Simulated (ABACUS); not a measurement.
LiBr:

```xyz
2
Lattice="0.0000 2.7506 2.7506 2.7506 0.0000 2.7506 2.7506 2.7506 0.0000" Properties=species:S:1:pos:R:3 pbc="T T T"
Br    2.7506    2.7506    2.7506
Li    0.0000    0.0000    0.0000
```

| Property | Result |
| --- | --- |
| Program | ABACUS 3.10.1 |
| Task | relaxation of cell and atoms |
| Functional | OLYP |
| Potentials or basis | GBRV ultrasoft 1.5 PBE |
| Cutoff | 544 eV |
| Density cutoff | 4354 eV |
| Basis | plane waves |
| k mesh | 6 × 6 × 6 |
| Occupations | fermi-dirac, width 0.05 eV |
| Spin | no spin polarisation |

At the start: pressure 2.3 GPa; volume 20.81 Å³/atom.

**Question.** Where does the relaxation end?

**Answer.** Over 4 steps the energy falls by 14.6 meV/atom and the volume is 22.99 Å³/atom (+10.5 %); space group Fm-3m (No. 225, to 0.05 Å).

The path:
| step | energy change (eV) | largest force (eV/Å) | pressure (GPa) | volume (Å³) |
| --- | --- | --- | --- | --- |
| 1 | 0.0000 | 0.0000 | 2.30 | 41.62 |
| 2 | -0.0037 | 0.0000 | 2.12 | 41.89 |
| 3 | -0.0289 | 0.0000 | 0.19 | 45.57 |
| 4 | -0.0292 | 0.0000 | 0.02 | 45.98 |

Final structure:
```
Br Li
1.0
     0.00000    2.84350    2.84350
     2.84350    0.00000    2.84350
     2.84350    2.84350    0.00000
Br Li
1 1
Direct
  0.50000 0.50000 0.50000
  0.00000 0.00000 0.00000
```

Caveat: the potentials were made for another functional, which shifts forces and pressure; the volume moved by +10 % from the deposited cell, more than functionals usually miss.

Run time: the OLYP cell relaxation behind this (2 atoms in its input) took 34 s on 4 MPI ranks of Intel Xeon Platinum 8488C (Sapphire Rapids). The host was shared with other jobs.
